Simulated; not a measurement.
# Sn: pressure against volume

How stiff is Sn, and at what volume does the pressure vanish? The cell is scaled evenly, atoms carried along, and solved with LAPW, PAW and all-electron datasets made for the crystal.

Computed with an electronic-structure code (DFT r²SCAN, scalar-relativistic, unless a step's input says otherwise).

1 further run of the same task is left out (it didn't finish).

## Step 1: Starting point

Symmetry: Fd-3m, No. 227, cubic system. The conventional cell has a = 6.570 Å, b = 6.570 Å, c = 6.570 Å, α = 90.00°, β = 90.00°, γ = 90.00°. Around Sn (site symmetry -43m) lie 4 Sn at 2.84 Å.

As a file:

```cif
data_structure
_symmetry_space_group_name_H-M 'P 1'
_symmetry_Int_Tables_number 1
_cell_length_a 4.6457
_cell_length_b 4.6457
_cell_length_c 4.6457
_cell_angle_alpha 60.000
_cell_angle_beta 60.000
_cell_angle_gamma 60.000
_cell_volume 70.90
loop_
_atom_site_label
_atom_site_type_symbol
_atom_site_fract_x
_atom_site_fract_y
_atom_site_fract_z
_atom_site_occupancy
Sn1 Sn 0.50000 0.50000 0.50000 1
Sn2 Sn 0.75000 0.75000 0.75000 1
```

The cell is one relaxed in the Materials Project, used as it stands.

Atoms are numbered in the order of the input: Sn1, Sn2.

## Step 2: Volume × 0.95, LAPW

input.yaml reads:

```yaml
crystal:
  lattice:
    - [0.0, 3.2292984931, 3.2292984931]
    - [3.2292984931, 0.0, 3.2292984931]
    - [3.2292984931, 3.2292984931, 0.0]
  atoms:
    - { symbol: Sn, position: [0.5, 0.5, 0.5] }
    - { symbol: Sn, position: [0.75, 0.75, 0.75] }
kpoints:
  mp_grid: { grid: [9, 9, 9] }
scf:
  occupations: { method: fermi_dirac, width: 0.08 }
hamiltonian:
  xc: r2scan
  pseudopotentials: { kind: all_electron, lapw: { basis_error: 0.001 } }
output:
  forces: true
  stress: true
  eigenvalues: true
```

Run with:

```bash
$ dft run input.yaml --threads 1 --pin off --max-ram 2048MiB --backend cpu --events-out ev --progress --plain --runs-dir out
```

What it wrote (excerpt; [...] marks lines left out):

```text
LAPW: plane waves up to 8.220 Å⁻¹, error target 1.0e-3 eV per atom; small_component_spin mean_spin; Sn in spheres of 1.398 Å, 22 of its electrons in bands, Dirac shells []
[...]
Pseudopotentials: kind: all_electron
Pseudopotential: Sn, LAPW, valence charge 22, Koelling and Harmon's equation, gaussian nucleus
Functional definition: r2SCAN
[...]
Crystal: 2 atoms, lattice volume = 67.353 Å³
Basis set: ecut = 257.45315608917554 eV, 609 PW (Γ), exchange–correlation at level 3
Bands: 27, of which v1, the nominal top of the filled ones, is band 22 counted from 1 (21 counted from 0)
Symmetry: 48 space group operations
Space group: Fd-3m (ITA 227), of the structure as read, at distance tolerance 4.1e-5 Å
k-points: 35 of 729
[...]
SCF iter   1: F=—  HF=-336225.581424 eV  |F-HF|=—  |Δ(HF+E_count)|=         —  Δρ=1.88e-2  dr2=3.04e-1  dr2_τ=2.61e-3  ethr=6.88e-4  ⟨swp⟩=2.8  Hψ=6053  notcnv=0
[...]
the basis was enlarged: its passes take 1.1 MiB over the memory plan, 1 of 1 planned eigensolver slots
[...]
SCF iter   8: F=-336225.636572 eV  HF=-336225.636572 eV  |F-HF|=1.18e-7  |Δ(HF+E_count)|=   2.67e-6  Δρ=1.08e-5  dr2=4.98e-8  dr2_τ=1.19e-10  ethr=1.80e-9  ⟨swp⟩=3.0  Hψ=2779  notcnv=0
[...]
SCF converged after 8 iterations
Free energy (F): -336225.636572 eV
[...]
E sigma→0 (E₀):  -336225.635574 eV
Entropy (-TS):   -0.001996 eV (-0.998 meV/atom)
Fermi energy:    10.362142 eV
[...]
--- Forces (eV/Å), atoms counted from 1 ---
  atom   1  Sn     0.00000000    -0.00000000    -0.00000000
  atom   2  Sn     0.00000000     0.00000000    -0.00000000
[...]
--- Stress (GPa, compression-positive) ---
        2.433064      -0.000000       0.000000
       -0.000000       2.433064       0.000000
        0.000000       0.000000       2.433064
  P = ⅓ Tr σ = 2.4331 GPa (24.331 kbar)
--- Band table (eV; the first three rows and the last of 35) ---
[...]
```

It took 15 s on 1 thread of Arm Neoverse V1, shared host.

Result: pressure 2.43 GPa; no gap.

## Step 3: Volume × 0.95, PAW

input.yaml, as its differences from that of step 2:

```diff
@@ -14,3 +14,3 @@
   xc: r2scan
-  pseudopotentials: { kind: all_electron, lapw: { basis_error: 0.001 } }
+  pseudopotentials: { kind: paw }
 output:
@@ -19 +19,6 @@
   eigenvalues: true
+  efg: { contact_densities: true }
+  write_density: true
+  write_potential: true
+  elf: true
+  volumetric_format: npy
```

Run with:

```bash
$ dft run input.yaml --threads 1 --pin off --max-ram 2048MiB --backend cpu --events-out ev --progress --plain --runs-dir out
```

What it wrote (excerpt; [...] marks lines left out):

```text
Sn: output.efg is read without spin–orbit coupling, which moves field gradients at and beside such atoms by some per cent and up to a factor of two; PAW files take it under magnetization.noncollinear and magnetization.spin_orbit
[...]
Pseudopotentials: kind: paw
Pseudopotential: Sn, paw, valence charge 14, recommended cutoff 500 eV (meta_gga)
[... 1 set-up line as earlier in the session ...]
[...]
Crystal: 2 atoms, lattice volume = 67.353 Å³
Basis set: ecut = 500 eV, 1687 PW (Γ), exchange–correlation on 144×144×144 points (64 copies of the dense FFT grid, shifted against one another)
Bands: 18, of which v1, the nominal top of the filled ones, is band 14 counted from 1 (13 counted from 0)
[... 2 set-up lines as earlier in the session ...]
k-points: 35 of 729
[...]
  atom   1  Sn     0.00000000    -0.00000000     0.00000000
  atom   2  Sn     0.00000000     0.00000000     0.00000000
[...]
--- Stress (GPa, compression-positive) ---
        2.423861       0.000000      -0.000000
        0.000000       2.423861      -0.000000
       -0.000000      -0.000000       2.423861
  P = ⅓ Tr σ = 2.4239 GPa (24.239 kbar)
--- PAW observables at the nuclei: V_zz in 10²¹ V/m², potentials from the cell's mean, atoms counted from 1 ---
  atom   1  Sn V_zz =    -0.000000   η = 0.0000   by run symmetry: forbidden
            electrostatic potential = -8171.407817 V   contact ρ = 1235576.501049 e/Å³
  atom   2  Sn V_zz =    +0.000000   η = 0.0000   by run symmetry: forbidden
            electrostatic potential = -8171.407817 V   contact ρ = 1235576.501049 e/Å³
--- Band table (eV; the first three rows and the last of 35) ---
  k-point 0: bands = ["-14.5461", "-14.5461", "-14.5461", "-14.4801", "-14.4801", "-14.1424", "-14.1424", "-14.1424", "-14.1244", "-14.1244", "-3.2863", "7.6976", "7.9543", "7.9543", "7.9543", "10.1709", "10.1709", "10.1709"]
[...]
```

Wall time 9.8 s (1 thread of Arm Neoverse V1, shared host).

This run gives: pressure 2.42 GPa; no gap.

## Step 4: Volume × 0.95, crystal datasets

input.yaml, as its differences from that of step 3:

```diff
@@ -14,3 +14,3 @@
   xc: r2scan
-  pseudopotentials: { kind: paw }
+  pseudopotentials: { kind: all_electron, datasets: crystal }
 output:
@@ -20,5 +20 @@
   efg: { contact_densities: true }
-  write_density: true
-  write_potential: true
-  elf: true
-  volumetric_format: npy
```

Run with:

```bash
$ dft run input.yaml --threads 1 --pin off --max-ram 2048MiB --backend cpu --events-out ev --progress --plain --runs-dir out
```

What it wrote (excerpt; [...] marks lines left out):

```text
[...]
band count auto-derived: 19 (N_el = 28.0; filled up to band 14; 18 by the electrons, moments and atoms)
Sn: output.efg is read without spin–orbit coupling, which moves field gradients at and beside such atoms by some per cent and up to a factor of two; PAW files take it under magnetization.noncollinear and magnetization.spin_orbit
[...]
[... 1 set-up line as earlier in the session ...]
Pseudopotential: Sn, paw, valence charge 14, recommended cutoff 240 eV (normal), Koelling and Harmon's equation, gaussian nucleus
[... 1 set-up line as earlier in the session ...]
[...]
Crystal: 2 atoms, lattice volume = 67.353 Å³
Basis set: ecut = 240 eV, 537 PW (Γ), exchange–correlation on 96×96×96 points (27 copies of the dense FFT grid, shifted against one another)
Bands: 19, of which v1, the nominal top of the filled ones, is band 14 counted from 1 (13 counted from 0)
[... 1 set-up line as earlier in the session ...]
[...]
  atom   1  Sn     0.00000000     0.00000000    -0.00000000
  atom   2  Sn     0.00000000     0.00000000     0.00000000
[...]
--- Stress (GPa, compression-positive) ---
        2.430247       0.000000      -0.000000
        0.000000       2.430247       0.000000
       -0.000000       0.000000       2.430247
  P = ⅓ Tr σ = 2.4302 GPa (24.302 kbar)
--- PAW observables at the nuclei: V_zz in 10²¹ V/m², potentials from the cell's mean, atoms counted from 1 ---
  atom   1  Sn V_zz =    +0.000000   η = 0.0000   by run symmetry: forbidden
            electrostatic potential = -8171.310393 V   contact ρ = 1234203.937814 e/Å³
  atom   2  Sn V_zz =    -0.000000   η = 0.0000   by run symmetry: forbidden
            electrostatic potential = -8171.310393 V   contact ρ = 1234203.937814 e/Å³
--- Band table (eV; the first three rows and the last of 35) ---
  k-point 0: bands = ["-12.1628", "-12.1628", "-12.1628", "-12.0970", "-12.0970", "-11.7587", "-11.7587", "-11.7587", "-11.7411", "-11.7411", "-0.8971", "10.0897", "10.3369", "10.3369", "10.3369", "12.5540", "12.5540"]
[...]
```

Run time: 10 s. Hardware: 1 thread of Arm Neoverse V1, shared host.

This run gives: pressure 2.43 GPa; no gap.

## Step 5: Volume × 0.975, LAPW

input.yaml reads:

```yaml
crystal:
  lattice:
    - [0.0, 3.2573807591, 3.2573807591]
    - [3.2573807591, 0.0, 3.2573807591]
    - [3.2573807591, 3.2573807591, 0.0]
  atoms:
    - { symbol: Sn, position: [0.5, 0.5, 0.5] }
    - { symbol: Sn, position: [0.75, 0.75, 0.75] }
kpoints:
  mp_grid: { grid: [9, 9, 9] }
scf:
  occupations: { method: fermi_dirac, width: 0.08 }
hamiltonian:
  xc: r2scan
  pseudopotentials: { kind: all_electron, lapw: { basis_error: 0.001 } }
output:
  forces: true
  stress: true
  eigenvalues: true
```

Run with:

```bash
$ dft run input.yaml --threads 1 --pin off --max-ram 2048MiB --backend cpu --events-out ev --progress --plain --runs-dir out
```

What it wrote (excerpt; [...] marks lines left out):

```text
LAPW: plane waves up to 8.133 Å⁻¹, error target 1.0e-3 eV per atom; small_component_spin mean_spin; Sn in spheres of 1.410 Å, 22 of its electrons in bands, Dirac shells []
[...]
[... 3 set-up lines as earlier in the session ...]
[...]
Crystal: 2 atoms, lattice volume = 69.125 Å³
Basis set: ecut = 252.0008372202004 eV, 609 PW (Γ), exchange–correlation at level 3
Bands: 27, of which v1, the nominal top of the filled ones, is band 22 counted from 1 (21 counted from 0)
[... 2 set-up lines as earlier in the session ...]
k-points: 35 of 729
[...]
SCF iter   1: F=—  HF=-336225.599681 eV  |F-HF|=—  |Δ(HF+E_count)|=         —  Δρ=1.82e-2  dr2=2.94e-1  dr2_τ=2.99e-3  ethr=6.63e-4  ⟨swp⟩=2.8  Hψ=6058  notcnv=0
[...]
the basis was enlarged: its passes take 590.6 KiB over the memory plan, 1 of 1 planned eigensolver slots
[...]
SCF iter   8: F=-336225.655931 eV  HF=-336225.655931 eV  |F-HF|=1.30e-7  |Δ(HF+E_count)|=   2.92e-6  Δρ=1.10e-5  dr2=5.35e-8  dr2_τ=5.54e-10  ethr=1.96e-9  ⟨swp⟩=3.1  Hψ=2779  notcnv=0
[...]
SCF converged after 8 iterations
Free energy (F): -336225.655931 eV
[...]
E sigma→0 (E₀):  -336225.654688 eV
Entropy (-TS):   -0.002486 eV (-1.243 meV/atom)
Fermi energy:    9.944176 eV
[...]
--- Forces (eV/Å), atoms counted from 1 ---
  atom   1  Sn    -0.00000000    -0.00000000    -0.00000000
  atom   2  Sn    -0.00000000     0.00000000     0.00000000
[...]
--- Stress (GPa, compression-positive) ---
        1.105825      -0.000000       0.000000
       -0.000000       1.105825       0.000000
        0.000000       0.000000       1.105825
  P = ⅓ Tr σ = 1.1058 GPa (11.058 kbar)
--- Band table (eV; the first three rows and the last of 35) ---
[...]
```

It took 15 s on 1 thread of Arm Neoverse V1, shared host.

This run gives: pressure 1.11 GPa; no gap.

## Step 6: Volume × 0.975, PAW

input.yaml, as its differences from that of step 5:

```diff
@@ -14,3 +14,3 @@
   xc: r2scan
-  pseudopotentials: { kind: all_electron, lapw: { basis_error: 0.001 } }
+  pseudopotentials: { kind: paw }
 output:
@@ -19 +19,2 @@
   eigenvalues: true
+  efg: { contact_densities: true }
```

Run with:

```bash
$ dft run input.yaml --threads 1 --pin off --max-ram 2048MiB --backend cpu --events-out ev --progress --plain --runs-dir out
```

What it wrote (excerpt; [...] marks lines left out):

```text
Sn: output.efg is read without spin–orbit coupling, which moves field gradients at and beside such atoms by some per cent and up to a factor of two; PAW files take it under magnetization.noncollinear and magnetization.spin_orbit
[...]
[... 3 set-up lines as earlier in the session ...]
[...]
Crystal: 2 atoms, lattice volume = 69.125 Å³
Basis set: ecut = 500 eV, 1807 PW (Γ), exchange–correlation on 144×144×144 points (64 copies of the dense FFT grid, shifted against one another)
Bands: 18, of which v1, the nominal top of the filled ones, is band 14 counted from 1 (13 counted from 0)
[... 2 set-up lines as earlier in the session ...]
k-points: 35 of 729
[...]
  atom   1  Sn     0.00000000     0.00000000     0.00000000
  atom   2  Sn     0.00000000     0.00000000     0.00000000
[...]
--- Stress (GPa, compression-positive) ---
        1.098324       0.000000       0.000000
        0.000000       1.098324       0.000000
       -0.000000       0.000000       1.098324
  P = ⅓ Tr σ = 1.0983 GPa (10.983 kbar)
--- PAW observables at the nuclei: V_zz in 10²¹ V/m², potentials from the cell's mean, atoms counted from 1 ---
  atom   1  Sn V_zz =    -0.000000   η = 0.0000   by run symmetry: forbidden
            electrostatic potential = -8171.032110 V   contact ρ = 1235578.700111 e/Å³
  atom   2  Sn V_zz =    -0.000000   η = 0.0000   by run symmetry: forbidden
            electrostatic potential = -8171.032110 V   contact ρ = 1235578.700111 e/Å³
--- Band table (eV; the first three rows and the last of 35) ---
  k-point 0: bands = ["-14.8260", "-14.8260", "-14.8260", "-14.7637", "-14.7637", "-14.4483", "-14.4483", "-14.4483", "-14.4337", "-14.4337", "-3.4388", "7.1702", "7.6194", "7.6194", "7.6194", "9.8353", "9.8353", "9.8353"]
[...]
```

Wall time 8.2 s (1 thread of Arm Neoverse V1, shared host).

In short: pressure 1.10 GPa; no gap.

(Part 1 of 2 ends here.)
